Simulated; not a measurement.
# Computed properties of BaSi2

```
CELL_PARAMETERS angstrom
4.06203 0.00000 0.00000
-2.03101 3.51782 0.00000
0.00000 0.00000 5.40911
ATOMIC_POSITIONS crystal
Ba 0.00000 0.00000 0.00000
Si 0.66667 0.33333 0.56424
Si 0.33333 0.66667 0.43576
```

Atoms are numbered in the order listed.

The cell is the one relaxed in the Materials Project (mp-7655), not relaxed further here; entries there can be hypothetical.

No spin–orbit coupling, which matters for the heavy atoms here.

All numbers are computed: DFT, r2SCAN, all-electron LAPW, scalar-relativistic; DFT, r2SCAN, PAW with the program's default frozen-core files, scalar-relativistic.

For LAPW: a Γ-centred 12×12×8 k mesh, Fermi–Dirac smearing of 0.05 eV, basis error target 0.5 meV/atom, no spin polarisation. PAW takes a cutoff of 500 eV at this cell (files made with PBE, cores remade for this functional). The runs share mesh, smearing and spin set-up. Values come from LAPW unless marked.

```json
{"Löwdin charges (with 0.48 e of the cell spilling out of the atomic basis, so their sizes and signs hang on that basis)": "Ba1 1.67, Si2 -0.60 e", "Volume per atom": "25.76 Å³"}
```

(1) Give the computed value. Density of states at the Fermi level (0.2 eV bin).

(2) Give the computed value. Band gap.

(3) Pressure at this cell: what does the calculation give?

(4) Bader charges (from the PAW run): what does the calculation give?

(5) Give the computed value. Stress xx, yy, zz (compression positive).

## Answers

(1) 0.75 states/eV per cell.

(2) none: bands cross the Fermi level, a metal.

(3) -0.45 GPa.

(4) Ba1 +1.14, Si2 -0.57 e.

(5) -0.35, -0.35, -0.65 GPa.

Time and hardware: of two timed runs behind this (inputs of 3 atoms), the shorter took 59 s of wall time and the longer 2 min, on one thread (processor not recorded). Launch command: `dft run input.yaml --threads 1 --pin off --max-ram 4096MiB --backend cpu --events-out ev --progress --plain --runs-dir out`. The program was a development build.
